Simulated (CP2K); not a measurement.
TiRh:

```
CELL_PARAMETERS angstrom
2.98800 0.00000 0.00000
0.00000 2.98800 0.00000
0.00000 0.00000 3.35000
ATOMIC_POSITIONS crystal
Rh 0.00000 0.00000 0.00000
Ti 0.50000 0.50000 0.50000
```

Base run:

* Program: CP2K 2026.2
* Functional: PBEsol
* Potentials or basis: POTENTIAL_UZH Rh GTH-PBE-q17, Ti GTH-PBE-q12; TZVP-MOLOPT-PBE-GTH basis
* Density cutoff: 9184 eV
* k mesh: 9 × 9 × 8
* Occupations: fermi-dirac, width 0.05 eV
* Spin: no spin polarisation

Its results: band gap on the k mesh none (metal or under the smearing width); pressure -5.8 GPa.

**Question.** After a change of settings the same cell gave: band gap on the k mesh none (metal or under the smearing width); pressure 4.0 GPa. Which change was it?
A. functional from PBEsol to r2SCAN
B. functional from PBEsol to LDA
C. functional from PBEsol to revPBE
D. functional from PBEsol to OLYP

**Answer.** C.

revPBE binds less tightly than PBEsol, so the same cell stands under more pressure.

Caveats: the potentials were made for another functional, which shifts forces and pressure; the basis of atomic orbitals isn't converged, which shifts pressures, moduli and gaps.

Runs at the PBE level aren't shown here.

Run times: 6 timed runs behind this (inputs of 2 atoms) took 1.7 to 3.7 min of wall time each (median 1.7 min), on one thread of Arm Neoverse V2. Among them: OLYP single point, 1.7 min; PBEsol band structure, 1.7 min; revPBE single point, 1.8 min; r2SCAN band structure, 3.7 min. Each time covers all that its run computed. The hosts were shared with other jobs, which can slow a run.
